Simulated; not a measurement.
NiPt under changes of volume

One of the cells (13.423 Å³/atom); the others are scaled copies at fixed shape and fractional positions:

```
CELL_PARAMETERS angstrom
1.35360 0.78150 4.22965
-1.35360 0.78150 4.22965
0.00000 -1.56300 4.22965
ATOMIC_POSITIONS crystal
Pt 0.50000 0.50000 0.50000
Ni 0.00000 0.00000 0.00000
```

The cell comes from a database or a generator and needn't be the stable form of this composition.

```yaml
Program: an electronic-structure code
Functional: PBE0
Potentials_or_basis: built-in PAW
Cutoff: "420 eV (not typed: the program's choice for these potentials)"
k_mesh: 6 × 6 × 6
Occupations: fermi-dirac, width 0.05 eV
Spin: collinear spin, ferromagnetic start
Starting_moments: "[0.0, 1.0] μB"
```

```tsv
volume (Å³/atom)	energy over the lowest point (meV/atom)	pressure (GPa)
12.617	?	?
12.886	22.56	12.0
13.154	6.91	6.6
13.423	0.00	1.7
13.691	0.78	-2.6
13.960	8.41	-6.4
14.228	22.10	-9.8
```

**Question.** What does the run at 12.617 Å³/atom give?

**Answer.** Energy over the lowest point 47.83 meV/atom; pressure 18.2 GPa.

Worked out: A Birch-Murnaghan fit of order 3 (a polynomial in V^(-2/3)) to the other rows has its minimum at 13.53 Å³/atom with B0 = V·E''(V) = 221 GPa and B' = 5.1 at fixed shape and positions, which overstates the stiffness. It gives 48.11 meV/atom at 12.617 Å³/atom, against the run's 47.83, and -dE/dV = 18.4 GPa, against 18.2.

Energies are extrapolated to zero smearing.

Caveats: all runs use coarse meshes; the magnetic or orbital state may not be the lowest; the PAW data sets come from PBE, with cores solved anew for the run's functional, which leaves a small shift of forces and pressure; the thresholds are loose for stress.

Run times: 7 timed runs behind this (PBE0 single point; inputs of 2 atoms) took 1.9 to 2.6 min of wall time each (median 2.3 min), on 2 threads of Intel Xeon at 2.7 GHz. Launch command: `dft run input.yaml --threads 2 --pin off --max-ram 5632MiB --backend cpu --events-out ev --progress --plain --runs-dir out`. The hosts were shared with other jobs. The program was a development build.
